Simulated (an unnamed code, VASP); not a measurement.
## CsI: VASP beside the unnamed code

The input INCAR:

```
ALGO = Normal
EDIFF = 1E-6
ENCUT = 520
GGA = PE
ISIF = 2
ISMEAR = 0
LASPH = T
LCHARG = T
LELF = T
LREAL = F
LVHAR = T
LWAVE = F
NBANDS = 15
NELM = 100
PREC = Accurate
SIGMA = 0.02
```

The input KPOINTS:

```
k-points
0
Gamma
  6 6 6
```

POSCAR

```
CsI
1.0
    4.7137477400     -0.0913340000      0.0913340000
   -0.0913340000      4.7137477400      0.0913340000
    0.0913340000      0.0913340000      4.7137477400
Cs I
1 1
Direct
   -0.0126426143     -0.0126426143      0.0126426143
    0.5126426143      0.5126426143      0.4873573857
```

Input for the unnamed code:

```yaml
crystal:
  lattice:
    - [4.71374774, -0.091334, 0.091334]
    - [-0.091334, 4.71374774, 0.091334]
    - [0.091334, 0.091334, 4.71374774]
  atoms:
    - { symbol: Cs, position: [-0.0126426143, -0.0126426143, 0.0126426143] }
    - { symbol: I, position: [0.5126426143, 0.5126426143, 0.4873573857] }
basis:
  ecutwfc: 420
kpoints:
  mp_grid: { grid: [6, 6, 6] }
hamiltonian:
  xc: pbe
scf:
  occupations: { method: gaussian, width: 0.02 }
output:
  forces: true
  stress: true
  eigenvalues: true
  populations: true
```

Alike in both runs: task single point; functional PBE; k mesh 6 × 6 × 6; occupations gaussian, width 0.02 eV; no spin polarisation.

|  | VASP | unnamed code |
| --- | --- | --- |
| version | VASP 6.6.1 | unnamed code |
| potentials or method | VASP PAW PBE potentials, release 64 (Cs_sv, I) | scalar-relativistic, plane waves, PAW |
| plane-wave cutoff (eV) | 520 | 420 |
| valence electrons in the cell | 16 | 26 |

VASP gave:

- gap on the k mesh at the Fermi level (eV): 3.61
- least direct gap on the mesh (eV): 3.70
- pressure (GPa): 0.0
- largest component of the traceless stress (GPa): 0.29
- rms of the force components (eV/Å): 0.098

Task: What did the unnamed code give for the same quantities?

Result: gap on the k mesh at the Fermi level (eV): 3.62; least direct gap on the mesh (eV): 3.71; pressure (GPa): -0.1; largest component of the traceless stress (GPa): 0.28; rms of the force components (eV/Å): 0.096.

Atom by atom the forces differ by 0.002 eV/Å (rms over components). The two sets of potentials don't hold the same shells in valence.

Caveats: spin-orbit coupling is left out, which moves the levels of the heavy elements. A k mesh can miss the band edges.

Run times:

- unnamed code: 14 s of wall time on 1 thread (processor not recorded), started by `dft run input.yaml --threads 1 --pin off --max-ram 1331MiB --backend cpu --events-out ev --progress --plain --runs-dir out`.

Each time is that of a single run on a host shared with other jobs, which can slow it. A time includes anything else that the run computed. The unnamed code was a development build.
